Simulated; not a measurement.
Contact densities of BePd against volume

```yaml
crystal:
  lattice:
    - [2.81164, 0.00000, 0.00000]
    - [0.00000, 2.81164, 0.00000]
    - [0.00000, 0.00000, 2.81164]
  atoms:
    - { symbol: Be, position: [0.00000, 0.00000, 0.00000] }
    - { symbol: Pd, position: [0.50000, 0.50000, 0.50000] }
```

Atoms are numbered in the order listed.

Structure from Materials Project entry mp-11274 (possibly hypothetical), not relaxed further.

Spin polarisation is left out, and whether a magnetic state lies lower isn't shown here.

All numbers below come from DFT, r2SCAN, all-electron PAW with datasets made for the crystal, scalar-relativistic.

The runs use a Γ-centred 13×13×13 k mesh, Fermi–Dirac smearing of 0.03 eV, cutoff 260 eV (chosen by the program for this cell), no spin polarisation.

The contact density is the mean electron density over the nuclear volume; its changes follow the s electrons' response to bonding and compression. Changes below are taken from the unscaled cell, where it is 237.927 e/Å³ at Be1, 864265 e/Å³ at Pd2.

```tsv
V/V(cell)	P (GPa)	Δρ(0) Be1 (e/Å³)	Δρ(0) Pd2 (e/Å³)
0.9600	8.5	?	?
1.0000	0.2	0.00	0.00
1.0400	-6.5	-0.05	?
```

Question: Give the missing entry: row "0.9600", column "Δρ(0) Pd2 (e/Å³)".

Answer: 3.64.

Question: Fill in "Δρ(0) Pd2 (e/Å³)" for the row "1.0400".

Answer: -3.56.

Question: What belongs in the row "0.9600", column "Δρ(0) Be1 (e/Å³)"?

Answer: 0.05.

The datasets are made afresh for each cell, so very small changes are uncertain.

Timing: 3 timed runs behind this (inputs of 2 atoms) needed 18 to 25 s of wall time each, on one thread (processor not recorded). Launch command: `dft run input.yaml --threads 1 --pin off --max-ram 2048MiB --backend cpu --events-out ev --progress --plain --runs-dir out`. The program was a development build.
